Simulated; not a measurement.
RuN: pressure against volume

RuN, F-43m, a = 4.525 Å. The structure is a Materials Project entry; whether it is the stable form wasn't checked. The program: r2SCAN, PAW, 500 eV, Γ-centred 16×16×16 mesh on 2 atoms, Gaussian smearing 0.10 eV; no spin polarisation. Symmetry fixes shape and atoms, so the cell is only scaled; pressure is positive in compression.

```
V (Å³/atom) P (GPa)
     10.890    19.99
     11.238     9.17
     11.585     0.01
     11.933        ?
     12.280   -14.30
```

Question: Take V0 = 11.585 Å³/atom, count pressures from its P0 = 0.01 GPa, fit the third-order Birch–Murnaghan form to the other rows, and predict the missing pressure.

Answer: With the Eulerian strain f = ½[(V0/V)^(2/3) − 1] and y = (P − P0)/[3f(1 + 2f)^(5/2)], the form is the line y = B0 + 1.5 B0 (B0′ − 4) f. Rows (f, y): 0.02105, 285.4; 0.01024, 283.4; -0.01905, 275.9. Means f = 0.004080, y = 281.57; Σ(Δf)² = 0.0008609, ΣΔfΔy = 0.2074; the slope is their ratio. y = 280.6 + 240.9 f GPa, so B0 = 280.6 GPa and B0′ = 4 + 2 × (240.9)/(3 × 280.6) = 4.57. At V = 11.933, f = -0.00977, y = 278.25 and P = -7.75 GPa. The run gave -7.74 GPa, so the fit is 0.01 GPa too low, within the rms miss on the fitted rows (0.01 GPa).

Spin polarisation was left out, and a magnetic state may lie lower.

Cost: 5 runs of about 1.4 core-minutes in all, on Arm Neoverse V2 (shared hosts).